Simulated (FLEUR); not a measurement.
# HgSe (F-43m) in FLEUR: notebook

Runs on HgSe. Level: LDA. Tasks: band structure, equation of state.

Everything below comes from runs of FLEUR MaX-R8.1 (later development tree). Logs are shortened: lines on timing, memory, paths and dates and some standing lists are left out, and cuts for length are marked.

**The experiment to reproduce.**

From “The pseudo-binary mercury chalcogenide alloy HgSe0.7S0.3 at high pressure: a mechanism of the zinc blende/cinnabar reconstructive phase transition”, 2002, arxiv:cond-mat/0209548, for a bulk crystal of HgSe: bulk modulus 51.6 ± 0.2 GPa.

The runs below are set against these values where they give the same quantity.

## 1. The crystal as given

The structure is cubic, space group F-43m (No. 216). The conventional cell has a = 6.078 Å, b = 6.078 Å, c = 6.078 Å, α = 90.00°, β = 90.00°, γ = 90.00°. Hg (site symmetry -43m) has 4 Se at 2.63 Å as nearest neighbours. Around Se (site symmetry -43m) lie 4 Hg at 2.63 Å.

## 2. Band structure, LDA

The input, inp.xml:

```xml
<?xml version="1.0" encoding="UTF-8" standalone="no"?>
<fleurInput fleurInputVersion="0.39">
   <comment>
      HgSe                                                                                                
   </comment>
   <calculationSetup>
      <cutoffs Kmax="4.26" Gmax="13.2" GmaxXC="13.2" numbands="0"/>
      <scfLoop itmax="60" minDistance="0.00001" maxIterBroyd="15" imix="Anderson" alpha="0.05" precondParam="0.0" spinf="2.0" sdNocoIR="T"/>
      <coreElectrons ctail="T" frcor="F" kcrel="0" coretail_lmax="0"/>
      <xcFunctional name="vwn" relativisticCorrections="F"/>
      <magnetism jspins="1"/>
      <soc l_soc="F" theta="0.0" phi="0.0" spav="F"/>
      <expertModes spex="0" secvar="F"/>
      <geometryOptimization l_f="F" forcealpha="1.0" forcemix="BFGS" epsdisp="0.00001" epsforce="0.00001"/>
      <ldaU l_linMix="F" mixParam="0.05" spinf="1.0"/>
   </calculationSetup>
   <cell>
      <bzIntegration valenceElectrons="36.0" mode="hist" fermiSmearingEnergy="0.00183747">
         <kPointListSelection listName="default-1"/>
         <!-- k-points included here -->
         <xi:include xmlns:xi="http://www.w3.org/2001/XInclude" href="kpts.xml"> </xi:include>
      </bzIntegration>
      <!-- symmetry operations included here -->
      <xi:include xmlns:xi="http://www.w3.org/2001/XInclude" href="sym.xml"> </xi:include>
      <bulkLattice scale="1.0">
[... 29 lines left out ...]
            <stateOccupation state="(4p3/2)" spinUp="1.333333" spinDown="1.333333"/>
         </electronConfig>
         <energyParameters s="4" p="4" d="4" f="4"/>
         <lo type="SCLO" l="2" n="3" eDeriv="0"/>
         <lo type="SCLO" l="0" n="4" eDeriv="2"/>
         <lo type="SCLO" l="1" n="4" eDeriv="2"/>
         <lo type="SCLO" l="3" n="4" eDeriv="2"/>
      </species>
   </atomSpecies>
   <atomGroups>
      <atomGroup species="Mercury (Hg)">
         <relPos label="                   1">.0000000000 .0000000000 .0000000000</relPos>
         <force calculate="T" relaxXYZ="TTT"/>
      </atomGroup>
      <atomGroup species="Selenium (Se)">
         <relPos label="                   2">-1.000/4.000 -1.000/4.000 -1.000/4.000</relPos>
         <force calculate="T" relaxXYZ="TTT"/>
      </atomGroup>
   </atomGroups>
   <output dos="F" band="F" slice="F">
      <checks vchk="F" cdinf="F"/>
      <bandDOS minEnergy="-.5*Htr" maxEnergy="0.5*Htr" sigma="0.015" storeEVData="T"/>
      <vacuumDOS vacdos="F" integ="F" star="F" nstars="0" locx1="0.0" locy1="0.0" locx2="0.0" locy2="0.0" nstm="0" tworkf="0.0"/>
      <unfoldingBand unfoldBand="F" supercellX="1" supercellY="1" supercellZ="1"/>
      <plotting iplot="0" polar="F">
         <plot TwoD="T" vec1="  1.0  0.0  0.0" vec2="  0.0  1.0  0.0" vec3="  0.0  0.0  1.0" zero="  0.0  0.0  0.0" file="plot"/>
      </plotting>
      <chargeDensitySlicing numkpt="0" minEigenval="0.0" maxEigenval="0.0" nnne="0" pallst="F"/>
      <specialOutput eonly="F"/>
      <moessbauerParams electricFieldGradient="T" isomerShift="T" coreHyperfine="T" valenceHyperfine="T"/>
      <magneticCircularDichroism mcd="F" energyLo="-10.0" energyUp="0.0"/>
   </output>
  <!-- We include the file relax.xml here to enable relaxations (see documentation) -->
  <xi:include xmlns:xi="http://www.w3.org/2001/XInclude" href="relax.xml"> <xi:fallback/> </xi:include>
</fleurInput>
```

The input, crystal.txt:

```
HgSe
&input cartesian=F /
0.0000000000  3.0390000000  3.0390000000
3.0390000000  0.0000000000  3.0390000000
3.0390000000  3.0390000000  0.0000000000
1.8897261246
1.0 1.0 1.0

2
80 0.0000000000  0.0000000000  0.0000000000
34 0.7500000000  0.7500000000  0.7500000000

&kpt div1=8 div2=8 div3=8 gamma=T /
```

The input, inp.xml (bands):

```
<?xml version="1.0" encoding="UTF-8" standalone="no"?>
<fleurInput fleurInputVersion="0.39">
   <comment>
      HgSe                                                                                                
   </comment>
   <calculationSetup>
      <cutoffs Kmax="4.26" Gmax="13.2" GmaxXC="13.2" numbands="0"/>
      <scfLoop itmax="60" minDistance="0.00001" maxIterBroyd="15" imix="Anderson" alpha="0.05" precondParam="0.0" spinf="2.0" sdNocoIR="T"/>
      <coreElectrons ctail="T" frcor="F" kcrel="0" coretail_lmax="0"/>
      <xcFunctional name="vwn" relativisticCorrections="F"/>
      <magnetism jspins="1"/>
      <soc l_soc="F" theta="0.0" phi="0.0" spav="F"/>
      <expertModes spex="0" secvar="F"/>
      <geometryOptimization l_f="F" forcealpha="1.0" forcemix="BFGS" epsdisp="0.00001" epsforce="0.00001"/>
      <ldaU l_linMix="F" mixParam="0.05" spinf="1.0"/>
   </calculationSetup>
   <cell>
      <bzIntegration valenceElectrons="36.0" mode="hist" fermiSmearingEnergy="0.00183747">
         <kPointListSelection listName="path-1"/>
         <!-- k-points included here -->
         <xi:include xmlns:xi="http://www.w3.org/2001/XInclude" href="kpts.xml"> </xi:include>
      </bzIntegration>
      <!-- symmetry operations included here -->
      <xi:include xmlns:xi="http://www.w3.org/2001/XInclude" href="sym.xml"> </xi:include>
      <bulkLattice scale="1.0">
         <bravaisMatrix>
[... 28 lines left out ...]
            <stateOccupation state="(4p3/2)" spinUp="1.333333" spinDown="1.333333"/>
         </electronConfig>
         <energyParameters s="4" p="4" d="4" f="4"/>
         <lo type="SCLO" l="2" n="3" eDeriv="0"/>
         <lo type="SCLO" l="0" n="4" eDeriv="2"/>
         <lo type="SCLO" l="1" n="4" eDeriv="2"/>
         <lo type="SCLO" l="3" n="4" eDeriv="2"/>
      </species>
   </atomSpecies>
   <atomGroups>
      <atomGroup species="Mercury (Hg)">
         <relPos label="                   1">.0000000000 .0000000000 .0000000000</relPos>
         <force calculate="T" relaxXYZ="TTT"/>
      </atomGroup>
      <atomGroup species="Selenium (Se)">
         <relPos label="                   2">-1.000/4.000 -1.000/4.000 -1.000/4.000</relPos>
         <force calculate="T" relaxXYZ="TTT"/>
      </atomGroup>
   </atomGroups>
   <output dos="F" band="T" slice="F">
      <checks vchk="F" cdinf="F"/>
      <bandDOS minEnergy="-.5*Htr" maxEnergy="0.5*Htr" sigma="0.015" storeEVData="T"/>
      <vacuumDOS vacdos="F" integ="F" star="F" nstars="0" locx1="0.0" locy1="0.0" locx2="0.0" locy2="0.0" nstm="0" tworkf="0.0"/>
      <unfoldingBand unfoldBand="F" supercellX="1" supercellY="1" supercellZ="1"/>
      <plotting iplot="0" polar="F">
         <plot TwoD="T" vec1="  1.0  0.0  0.0" vec2="  0.0  1.0  0.0" vec3="  0.0  0.0  1.0" zero="  0.0  0.0  0.0" file="plot"/>
      </plotting>
      <chargeDensitySlicing numkpt="0" minEigenval="0.0" maxEigenval="0.0" nnne="0" pallst="F"/>
      <specialOutput eonly="F"/>
      <moessbauerParams electricFieldGradient="T" isomerShift="T" coreHyperfine="T" valenceHyperfine="T"/>
      <magneticCircularDichroism mcd="F" energyLo="-10.0" energyUp="0.0"/>
   </output>
  <!-- We include the file relax.xml here to enable relaxations (see documentation) -->
  <xi:include xmlns:xi="http://www.w3.org/2001/XInclude" href="relax.xml"> <xi:fallback/> </xi:include>
</fleurInput>
```

Potentials or basis: all-electron, FLAPW.

Command:

```console
> inpgen -f crystal.txt -profile fastHighL
> # inp.xml edited to the form shown
> fleur_MPI
> fleur_MPI   # second run, on inp.xml (bands)
```

The program printed:

```text
Welcome to FLEUR        (www.flapw.de)
      MaX-Release 8.1          (www.max-centre.eu)

 ========== k-point set info ==========
 Selected k-point list: default-1
 k-point list type: mesh
 8 x 8 x 8
 Number of k points: 29

 ------------Calculation Setup---------------------------
 Number of MPI-tasks      :            1
 Number of PE/node        :            1
 Number of OMP-threads    :            1
 Most efficient MPI parallelization for:
           1          29
 Additional eigenvalue parallelization possible
 Number of basis functions:          601
 Approximate size of matrices (H+S) per k-point:         0.011 GB
 --------------------------------------------------------
 Iteration:     1   Distance:       9.00573616 me/bohr^3
 Iteration:     2   Distance:       8.27663199 me/bohr^3
 Iteration:     3   Distance:       4.56046295 me/bohr^3
 Iteration:     4   Distance:       1.20948669 me/bohr^3
 Iteration:     5   Distance:       0.93303155 me/bohr^3
 Iteration:     6   Distance:       0.11846163 me/bohr^3
 Iteration:     7   Distance:       0.06597013 me/bohr^3
 Iteration:     8   Distance:       0.04183544 me/bohr^3
 Iteration:     9   Distance:       0.00461800 me/bohr^3
 Iteration:    10   Distance:       0.00392427 me/bohr^3
 Iteration:    11   Distance:       0.00104754 me/bohr^3
 Iteration:    12   Distance:       0.00013229 me/bohr^3
 Iteration:    13   Distance:       0.00011167 me/bohr^3
 Iteration:    14   Distance:       0.00000987 me/bohr^3

 ********************************************************************
 Run finished successfully
 Stop message:
   all done
 ********************************************************************
```

output (bands):

```text
Welcome to FLEUR        (www.flapw.de)
      MaX-Release 8.1          (www.max-centre.eu)

 ========== k-point set info ==========
 Selected k-point list: path-1
 k-point list type: path
 Number of k points: 60

 ------------Calculation Setup---------------------------
 Number of MPI-tasks      :            1
 Number of PE/node        :            1
 Number of OMP-threads    :            1
 Most efficient MPI parallelization for:
           1           2           3           4           5           6          10          12          15          20          30          60
 Additional eigenvalue parallelization possible
 Number of basis functions:          601
 Approximate size of matrices (H+S) per k-point:         0.011 GB
 --------------------------------------------------------
 Fermi energy correction for metals:
 Fermi energy in bands.* files may not be consistent with last density.
 Please correct it manually (e.g. in band.gnu file).

 Note: Band structure data (together with different weights) is also stored in the banddos.hdf file.
       A convenient way of extracting and plotting the data from that file is by making use of the

 ********************************************************************
 Run finished successfully
 Stop message:
   Charge density postprocessing done.
 ********************************************************************
```

out.xml (last iteration):

```text
<iteration numberForCurrentRun="   14" overallNumber="   14">
         <energyParameters units="Htr">
            <atomicEP atomType="1" spin="1" branch="6s" branchLowest="-4.02" branchHighest="1.58" value="-0.0669309365"/>
            <atomicEP atomType="1" spin="1" branch="6p" branchLowest="-2.09" branchHighest="2.68" value="0.1103351929"/>
            <atomicEP atomType="1" spin="1" branch="5d" branchLowest="-12.46" branchHighest="0.21" value="-0.0447010934"/>
            <atomicEP atomType="1" spin="1" branch="5f" branchLowest="-3.21" branchHighest="2.54" value="0.4081558544"/>
            <loAtomicEP atomType="1" spin="1" branch="5s" branchLowest="-27.84" branchHighest="-4.02" value="-4.0273910802"/>
            <loAtomicEP atomType="1" spin="1" branch="5p" branchLowest="-20.79" branchHighest="-2.09" value="-2.1775319013"/>
            <loAtomicEP atomType="1" spin="1" branch="5p" branchLowest="-20.79" branchHighest="-2.09" value="-2.1775319013"/>
            <loAtomicEP atomType="1" spin="1" branch="5d" branchLowest="-12.46" branchHighest="0.21" value="-0.0654402163"/>
            <loAtomicEP atomType="1" spin="1" branch="5f" branchLowest="-3.21" branchHighest="2.54" value="0.4081511257"/>
            <atomicEP atomType="2" spin="1" branch="4s" branchLowest="-7.41" branchHighest="0.28" value="-0.2990965245"/>
            <atomicEP atomType="2" spin="1" branch="4p" branchLowest="-5.21" branchHighest="0.96" value="0.0407181465"/>
            <atomicEP atomType="2" spin="1" branch="4d" branchLowest="-1.56" branchHighest="2.15" value="0.3062157443"/>
            <atomicEP atomType="2" spin="1" branch="4f" branchLowest="-9.99" branchHighest="3.08" value="0.4725605100"/>
            <loAtomicEP atomType="2" spin="1" branch="3d" branchLowest="-9.99" branchHighest="-1.56" value="-1.5611457720"/>
            <loAtomicEP atomType="2" spin="1" branch="4s" branchLowest="-7.41" branchHighest="0.28" value="-0.2990965245"/>
            <loAtomicEP atomType="2" spin="1" branch="4p" branchLowest="-5.21" branchHighest="0.96" value="0.0376713983"/>
            <loAtomicEP atomType="2" spin="1" branch="4f" branchLowest="-9.99" branchHighest="3.08" value="0.4725637968"/>
         </energyParameters>
         <eigenvalues>
            <eigenvaluesAt spin="1" ikpt="1" k_x="0.00000000" k_y="0.00000000" k_z="0.00000000">
                      -4.0273544754       -2.1251221302       -2.1251221302       -2.1251221302       -1.5632367540
                      -1.5632367540       -1.5632367540       -1.5630948622       -1.5630948622       -0.3107203789
                      -0.0766743713       -0.0766743713       -0.0766743713       -0.0489730263       -0.0489730263
                       0.1447651746        0.1874401996        0.1874401996        0.1874401996        0.3857139011
                       0.3857139011        0.3857139011        0.4892081868        0.6051814642        0.6051814642
                       0.6156082549        0.6156082549        0.6156082549
            </eigenvaluesAt>
            <eigenvaluesAt spin="1" ikpt="2" k_x="0.00000000" k_y="0.00000000" k_z="0.12500000">
                      -4.0273541856       -2.1251217073       -2.1251208456       -2.1251208456       -1.5632335598
                      -1.5632321310       -1.5632321310       -1.5630904381       -1.5630904381       -0.3082336910
[... 72 lines left out ...]
               <shell n="3" l="2" isomerShift="0.00250"/>
               <shell n="4" l="1" isomerShift="1522.80240"/>
               <shell n="4" l="2" isomerShift="0.00068"/>
               <shell n="4" l="3" isomerShift="0.00000"/>
            </coreIsomerShift>
            <coreIsomerShift atomType="2" isTotal="39786.13931">
               <shell n="1" l="0" isomerShift="35524.50058"/>
               <shell n="2" l="0" isomerShift="3641.50291"/>
               <shell n="2" l="1" isomerShift="36.72365"/>
               <shell n="3" l="0" isomerShift="577.52822"/>
               <shell n="3" l="1" isomerShift="5.88395"/>
            </coreIsomerShift>
            <isomerShift atomType="1" nucleusRadius="0.0001383" averageDensity="2513194.29410"/>
            <isomerShift atomType="2" nucleusRadius="0.0001013" averageDensity="39843.57339"/>
            <electricFieldGradient atomType="1" VXX="0.00000" VYY="0.00000" VZZ="0.00000" asymParam="0.00000">
            </electricFieldGradient>
            <electricFieldGradient atomType="2" VXX="0.00000" VYY="0.00000" VZZ="0.00000" asymParam="0.00000">
            </electricFieldGradient>
         </moessbauerParams>
         <totalEnergy                                    value="   -22078.2177691111" units="Htr">
            <sumOfEigenvalues                            value="   -13515.7397941259">
               <coreElectrons value="-13478.6835558128"/>
               <valenceElectrons value="-37.0562383132"/>
            </sumOfEigenvalues>
            <densityCoulombPotentialIntegral value="-38077.3469194150"/>
            <densityEffectivePotentialIntegral value="-38671.5842934287"/>
            <chargeDenXCDenIntegral value="-447.7845577038"/>
            <FockExchangeEnergyValence value="0.0000000000"/>
            <FockExchangeEnergyCore value="0.0000000000"/>
            <atomTypeDependentContributions atomType="1">
               <electronNucleiInteractionDifferentMTs value="24763.6891864448"/>
               <MadelungTerm value="-45.5777210862"/>
            </atomTypeDependentContributions>
            <atomTypeDependentContributions atomType="2">
               <electronNucleiInteractionDifferentMTs value="2922.1331252024"/>
               <MadelungTerm value="-16.2042182691"/>
            </atomTypeDependentContributions>
            <tkbTimesEntropy value="0.0000218311"/>
            <freeEnergy value="-22078.2177909421"/>
            <extrapolationTo0K value="-22078.2177800266"/>
         </totalEnergy>
         <densityConvergence units="me/bohr^3">
            <chargeDensity spin="1" distance="0.0000098658"/>
         </densityConvergence>
      </iteration>
```

Wall time 93 s (1 thread of Arm Neoverse V1, shared host); peak memory 0.07 GiB.

What came out:

* Free energy: -600778.9119 eV
* Band gap along the path: none (metal or under the smearing width)
* Valence electrons inside the program's atomic spheres: Hg 17.64; Se 14.19 (radii Hg 2.3, Se 2.3 bohr)

Levels at the corners of the path, in eV from the Fermi level:
```
point  band 14  band 15  band 16  band 17  band 18  band 19  band 20  band 21  band 22  band 23
    Γ    -6.49    -6.49    -1.22    -0.05    -0.05    -0.05     5.34     5.34     5.34     8.16
    X    -6.37    -6.13    -5.22    -2.39    -2.39     2.62     2.75     8.16     9.65     9.65
    W    -6.54    -5.87    -5.43    -2.85    -2.51     3.49     4.92     5.87     7.21    10.01
    K    -6.43    -5.97    -5.39    -3.00    -1.96     2.76     4.28     7.68     8.07     8.18
    Γ    -6.49    -6.49    -1.22    -0.05    -0.05    -0.05     5.34     5.34     5.34     8.16
    L    -6.44    -6.17    -5.67    -1.04    -1.04     0.89     6.11     6.11     6.72     8.89
    U    -6.43    -5.97    -5.39    -3.00    -1.96     2.76     4.28     7.68     8.07     8.18
    W    -6.54    -5.87    -5.43    -2.85    -2.51     3.49     4.92     5.87     7.21    10.01
    L    -6.44    -6.17    -5.67    -1.04    -1.04     0.89     6.11     6.11     6.72     8.89
    K    -6.43    -5.97    -5.39    -3.00    -1.96     2.76     4.28     7.68     8.07     8.18
    U    -6.43    -5.97    -5.39    -3.00    -1.96     2.76     4.28     7.68     8.07     8.18
    X    -6.37    -6.13    -5.22    -2.39    -2.39     2.62     2.75     8.16     9.65     9.65
```

Core levels (eV from the Fermi level):
```
atom                                                                                                                                                                                                                                     levels
1 Hg  1s1/2 -82979.8, 2s1/2 -14693.4, 2p1/2 -14099.6, 2p3/2 -12153.6, 3s1/2 -3483.6, 3p1/2 -3216.0, 3p3/2 -2785.0, 4s1/2 -762.6, 3d3/2 -2341.2, 3d5/2 -2248.8, 4p1/2 -648.0, 4p3/2 -543.7, 4d3/2 -356.2, 4d5/2 -336.7, 4f5/2 -95.1, 4f7/2 -90.9
2 Se                                                                                                                                      1s1/2 -12473.8, 2s1/2 -1598.3, 2p1/2 -1434.7, 2p3/2 -1393.0, 3s1/2 -206.9, 3p1/2 -150.9, 3p3/2 -145.1
```

Caveat: spin-orbit coupling is left out, which moves the levels of the heavy elements.

## 3. Equation of state, LDA, 26.38 Å³/atom (volume scaled by 0.94)

Changes to inp.xml since step 2:

```diff
@@ -6,3 +6,3 @@
    <calculationSetup>
-      <cutoffs Kmax="4.26" Gmax="13.2" GmaxXC="13.2" numbands="0"/>
+      <cutoffs Kmax="4.39" Gmax="13.6" GmaxXC="13.6" numbands="0"/>
       <scfLoop itmax="60" minDistance="0.00001" maxIterBroyd="15" imix="Anderson" alpha="0.05" precondParam="0.0" spinf="2.0" sdNocoIR="T"/>
@@ -24,3 +24,3 @@
       <xi:include xmlns:xi="http://www.w3.org/2001/XInclude" href="sym.xml"> </xi:include>
-      <bulkLattice scale="1.0">
+      <bulkLattice scale="0.9795861087">
          <bravaisMatrix>
@@ -34,3 +34,3 @@
       <species name="Mercury (Hg)" element="Hg" atomicNumber="80">
-         <mtSphere radius="2.3" gridPoints="761" logIncrement="0.017"/>
+         <mtSphere radius="2.23" gridPoints="761" logIncrement="0.017"/>
          <atomicCutoffs lmax="9" lnonsphr="7"/>
@@ -48,3 +48,3 @@
       <species name="Selenium (Se)" element="Se" atomicNumber="34">
-         <mtSphere radius="2.3" gridPoints="761" logIncrement="0.016"/>
+         <mtSphere radius="2.23" gridPoints="761" logIncrement="0.016"/>
          <atomicCutoffs lmax="9" lnonsphr="7"/>
```

Potentials or basis: all-electron, FLAPW.

Command:

```console
> inpgen -f crystal.txt -profile fastHighL
> # inp.xml edited to the form shown
> fleur_MPI
```

It took 87 s on 1 thread of Arm Neoverse V1, shared host; peak memory 0.08 GiB.

The run converged. Its results:

* Free energy: -600778.8789 eV
* Band gap on the k mesh: none (metal or under the smearing width)
* Valence electrons inside the program's atomic spheres: Hg 17.43; Se 14.02 (radii Hg 2.23, Se 2.23 bohr)

## 4. Equation of state, LDA, 26.94 Å³/atom (volume scaled by 0.96)

Changes to inp.xml since step 3:

```diff
@@ -24,3 +24,3 @@
       <xi:include xmlns:xi="http://www.w3.org/2001/XInclude" href="sym.xml"> </xi:include>
-      <bulkLattice scale="0.9795861087">
+      <bulkLattice scale="0.9864848297">
          <bravaisMatrix>
```

Command:

```console
> inpgen -f crystal.txt -profile fastHighL
> # inp.xml edited to the form shown
> fleur_MPI
```

Wall time 93 s (1 thread of Arm Neoverse V1, shared host); peak memory 0.08 GiB.

It converged, with:

- Free energy: -600778.8989 eV
- Band gap on the k mesh: none (metal or under the smearing width)
- Valence electrons inside the program's atomic spheres: Hg 17.42; Se 14.00 (radii Hg 2.23, Se 2.23 bohr)

(Continued in part 2 of 2.)
